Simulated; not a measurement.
ZnPt: stationary points along a deformation path

Theory: DFT PBEsol, scalar-relativistic, plane waves, PAW. The runs took a 420 eV cutoff, a Γ-centred 18×18×16 mesh and Gaussian smearing (0.15 eV). Spin–orbit coupling is left out, which can shift energies with elements as heavy as these. No spin polarisation. Energies are free energies at this smearing, counted from the undisturbed cell; pressure is positive in compression.

Reference structure (as given, not relaxed at this level; it stands at -5.8 GPa, and it needn't be the usual structure):

```xyz
2
Lattice="2.8640 0.0000 0.0000 0.0000 2.8640 0.0000 0.0000 0.0000 3.5100" Properties=species:S:1:pos:R:3 pbc="T T T"
Zn    1.4320    1.4320    1.7550
Pt    0.0000    0.0000    0.0000
```

At fixed volume and fractional coordinates, lengths along (0.000, 0.000, 1.000) are scaled against those across it; ρ is that ratio over its starting value. V = 14.395 Å³/atom. Δσ is the stress along the axis less the mean stress across it (compression positive).

```
    ρ  ΔE (meV/atom)  Δσ (GPa) space group
0.800           50.0     -3.01       P4/mmm
0.850           44.8      5.37       P4/mmm
0.920           14.6      5.49       P4/mmm
0.960            3.7      2.87       P4/mmm
1.000            0.0      0.18       P4/mmm
1.050            5.0     -3.85       P4/mmm
1.100           22.3     -8.79       P4/mmm
1.200           97.3    -20.22       P4/mmm
1.300          222.8    -32.26       P4/mmm
```

Question: How does the stress give the slope of the energy, and where is the energy stationary?

Answer: Along the path d ln(length) is 2/3 d ln ρ on the axis and −1/3 d ln ρ across it, so dE/d ln ρ = −(2/3) V Δσ: the energy falls with ρ where Δσ is positive. Δσ vanishes or changes sign between ρ = 0.800 and 0.850, a maximum (near 0.82 by linear interpolation); between ρ = 1.000 and 1.050, a minimum (near 1.00 by linear interpolation). Pairs of stationary points between two samples would go unseen, and could change a minimum read from distant neighbours into a maximum.

Question: Integrate that slope from ρ = 1 to 0.850 by the trapezoid rule.

Answer: With V/N in Å³ and 1 eV/Å³ = 160.2 GPa the slopes at ρ = 1.000, 0.960, 0.920, 0.850 are -11, -172, -329, -322 meV/atom per unit of ln ρ. The steps add 3.7 + 10.7 + 25.7 = 40.1 meV/atom, against 44.8 from the energies; the trapezoid rule misses the curvature of the slope within each step.

In a metal these slopes depend on the k mesh and the smearing.

Cost: 9 of the runs behind this (PBEsol single point; inputs of 2 atoms) took 10 to 13 s of wall time each (median 11 s), on one thread of Arm Neoverse V2. Launch command: `dft run input.yaml --threads 1 --pin off --max-ram 2560MiB --backend cpu --events-out ev --progress --plain --runs-dir out`. The hosts were shared, so the times are rough. The program was a development build.
